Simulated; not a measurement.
RbBH4 (F-43m) from a database of computed structures, relaxed with r2SCAN. It is cubic, F-43m (No. 216); conventional cell a = 6.933 Å, 13.88 Å³ an atom. Around Rb lie 12 H at 2.93 Å and 6 B at 3.47 Å; around B lie 4 H at 1.22 Å and 6 Rb at 3.47 Å; around H lie 1 B at 1.22 Å and 3 Rb at 2.93 Å.

```cif
data_structure
_symmetry_space_group_name_H-M 'P 1'
_symmetry_Int_Tables_number 1
_cell_length_a 4.9022
_cell_length_b 4.9022
_cell_length_c 4.9022
_cell_angle_alpha 60.000
_cell_angle_beta 60.000
_cell_angle_gamma 60.000
_cell_volume 83.30
loop_
_atom_site_label
_atom_site_type_symbol
_atom_site_fract_x
_atom_site_fract_y
_atom_site_fract_z
_atom_site_occupancy
Rb1 Rb 0.00000 0.00000 0.00000 1
B1 B 0.50000 0.50000 0.50000 1
H1 H 0.60197 0.60197 0.60197 1
H2 H 0.19408 0.60197 0.60197 1
H3 H 0.60197 0.60197 0.19408 1
H4 H 0.60197 0.19408 0.60197 1
```

3 runs of the program on this cell differ in the functional (and in the settings that go with it). Levels are in eV from each run's valence top; v1 is the last filled band, c1 the first empty one.

Run A, mean stress -0.1 GPa (compression positive):
```
point     v5     v3     v1    c1    c2     c3
    Γ  -8.08   0.00   0.00  7.58  8.99   8.99
    X  -8.15  -0.76  -0.11  7.21  9.91  11.18
    U  -8.13  -0.79  -0.18  7.93  9.86  10.69
    L  -8.09  -1.07  -0.24  8.46  9.83  11.19
    W  -8.20  -0.75  -0.15  8.37  9.11  10.64
```

Run B, mean stress -0.1 GPa (compression positive):
```
point     v5     v3     v1     c1     c2     c3
    Γ  -8.46   0.00   0.00   9.93  11.42  11.42
    X  -8.54  -0.82  -0.11   9.61  12.18  13.64
    U  -8.51  -0.86  -0.19  10.36  12.28  12.99
    L  -8.47  -1.15  -0.26  10.88  12.27  13.63
    W  -8.59  -0.82  -0.15  10.83  11.54  12.89
```

Run C, mean stress +0.9 GPa (compression positive):
```
point     v5     v3     v1    c1    c2    c3
    Γ  -7.71   0.00   0.00  6.31  7.68  7.68
    X  -7.78  -0.71  -0.10  6.09  8.41  9.85
    U  -7.76  -0.75  -0.17  6.80  8.54  9.16
    L  -7.72  -1.03  -0.24  7.34  8.46  9.81
    W  -7.83  -0.71  -0.15  7.29  7.77  9.07
```

Q: Match the runs to PBE, r2SCANh, DDH-PBE0.

A: A is r2SCANh, B is DDH-PBE0, C is PBE. In order of the gap: PBE 6.09, r2SCANh 7.21, DDH-PBE0 9.61 eV.

The values are computed, spin-unpolarised, and not measurements.

Spin-orbit coupling is left out.

The stress of a hybrid is loosely converged in these runs.

The meshes of the hybrids are coarse, so their gaps aren't converged to the digits shown.

Cost: 6 timed runs behind this (inputs of 6 atoms) took 1.4 to 18 s of wall time each (median 4.4 s), on 4 threads of Arm Neoverse V2. For example: PBE band structure, 1.4 s; PBE relaxation, 2.9 s; r2SCAN relaxation, 4.6 s; r2SCANh single point, 17 s. Launch command: `dft run input.yaml --threads 4 --pin off --max-ram 5529MiB --backend cpu --events-out ev --progress --plain --runs-dir out`. Each time covers all that its run computed. The hosts were shared, and the program was a development build.
